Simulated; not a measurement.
# TaSe2: relaxation of cell and atoms with PBEsol+D4

TaSe2:

```
Ta Se
1.0
     3.50985    0.00000    0.00000
    -1.75492    3.03962    0.00000
     0.00000    0.00000    6.59960
Ta Se
1 2
Direct
  0.00000 0.00000 0.00000
  0.33333 0.66667 0.24661
  0.66667 0.33333 0.75339
```

The cell is a database's computed one.

```json
{
 "Program": "unnamed code",
 "Task": "relaxation of cell and atoms",
 "Functional": "PBEsol",
 "Dispersion": "D4",
 "Potentials or basis": "built-in PAW",
 "Cutoff": "420 eV (not typed: the program's choice for these potentials)",
 "k mesh": "9 × 9 × 4",
 "Occupations": "fermi-dirac, width 0.05 eV",
 "Spin": "no spin polarisation"
}
```

```
Relaxed volume                         : 20.40 Å³/atom
Relaxed cell                           : a = 3.398 Å, b = 3.398 Å, c = 6.119 Å, α = 90.00°, β = 90.00°, γ = 120.00°
Space group after relaxing (to 0.05 Å) : P-3m1 (No. 164)
Energy gained by relaxing              : 44.0 meV/atom
Ionic steps                            : 7
Pressure after relaxing                : 0.0 GPa
```

The path:
```tsv
step	energy change (eV)	largest force (eV/Å)	volume (Å³)
1	0.0000	0.0316	70.41
2	-0.0951	0.0375	62.14
3	-0.1296	0.0395	62.12
4	-0.1320	0.0454	60.57
5	-0.1328	0.0183	60.86
6	-0.1331	0.0007	61.19
7	-0.1320	0.0004	61.19
```

Final structure:
```xyz
3
Lattice="3.3982 0.0000 0.0000 -1.6991 2.9429 0.0000 0.0000 0.0000 6.1186" Properties=species:S:1:pos:R:3 pbc="T T T"
Ta    0.0000    0.0000    0.0000
Se    0.0000    1.9620    1.6714
Se    1.6991    0.9810    4.4472
```

Run time: 17 s on 2 threads of Intel(R) Xeon(R) Platinum 8175M CPU @ 2.50GHz (Skylake/Cascade Lake) (shared host), peak memory 0.44 GiB.

Caveat: the plane-wave basis is chosen anew once the cell has moved, so the energies of steps on either side of that aren't comparable; the PAW data sets come from PBE, with cores solved anew for the run's functional, which leaves a small shift of forces and pressure. Spin-orbit coupling is left out, which matters for the levels of Ta.
